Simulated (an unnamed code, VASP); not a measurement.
# CdTe: VASP beside the unnamed code

File INCAR:

```
SYSTEM = CdTe
ALGO = Fast
EDIFF = 1E-7
ENCUT = 520
GGA = PS
ISIF = 2
ISMEAR = 0
LASPH = .True.
LCHARG = .False.
LREAL = .False.
LWAVE = .False.
NBANDS = 26
NELM = 100
PREC = Accurate
SIGMA = 0.1
```

The input KPOINTS:

```
k-points
0
Gamma
  6 6 4
  0 0 0
```

The input POSCAR:

```
CdTe
1.0
    4.6332671542      0.0000000000      0.0000000000
   -2.3166335771      4.0125270580      0.0000000000
    0.0000000000      0.0000000000      7.6024321800
Cd Te
2 2
Direct
    0.3333333300      0.6666666700      0.0003645600
    0.6666666700      0.3333333300      0.5003645600
    0.3333333300      0.6666666700      0.3746354400
    0.6666666700      0.3333333300      0.8746354400
```

Input for the unnamed code:

```yaml
crystal:
  lattice:
    - [4.6332671542, 0.0, 0.0]
    - [-2.3166335771, 4.012527058, 0.0]
    - [0.0, 0.0, 7.60243218]
  atoms:
    - { symbol: Cd, position: [0.33333333, 0.66666667, 0.00036456] }
    - { symbol: Cd, position: [0.66666667, 0.33333333, 0.50036456] }
    - { symbol: Te, position: [0.33333333, 0.66666667, 0.37463544] }
    - { symbol: Te, position: [0.66666667, 0.33333333, 0.87463544] }
basis:
  ecutwfc: 420
kpoints:
  mp_grid: { grid: [6, 6, 4] }
hamiltonian:
  xc: pbesol
scf:
  occupations: { method: gaussian, width: 0.1 }
output:
  forces: true
  stress: true
  eigenvalues: true
```

Measurements of this composition are mostly on another form, of space group No. 216.

Alike in both runs: task single point; functional PBEsol; k mesh 6 × 6 × 4; occupations gaussian, width 0.1 eV; no spin polarisation.

|  | VASP | unnamed code |
| --- | --- | --- |
| version | VASP 6.6.1 | unnamed code |
| potentials or method | VASP PAW PBE potentials, release 64 (Cd, Te) | scalar-relativistic, plane waves, PAW |
| plane-wave cutoff (eV) | 520 | 420 |
| valence electrons in the cell | 36 | 72 |

|  | VASP | unnamed code | unnamed code less VASP |
| --- | --- | --- | --- |
| gap on the k mesh at the Fermi level (eV) | 0.59 | 0.58 | 0.000 |
| least direct gap on the mesh (eV) | 0.59 | 0.58 | 0.000 |
| pressure (GPa) | -1.1 | -1.3 | -0.15 |

The two sets of potentials don't hold the same shells in valence.

Caveats: the PAW data sets were made with another functional, which shifts forces and pressure a little (VASP); spin-orbit coupling is left out, which moves the levels of the heavy elements. PBEsol gaps usually lie below the measured ones, often by a third to a half.

Cost of the runs:

- unnamed code: 1.1 s of wall time on 4 threads of an AMD EPYC 9R45 (Zen 5), started by `dft run input.yaml --threads 4 --pin off --max-ram 11264MiB --backend cpu --events-out ev --progress --plain --runs-dir out`.

Each run was timed once on a host shared with other jobs, which can slow it. A run may also have computed things that aren't shown. The unnamed code was a development build. These times show the scale of the cost.
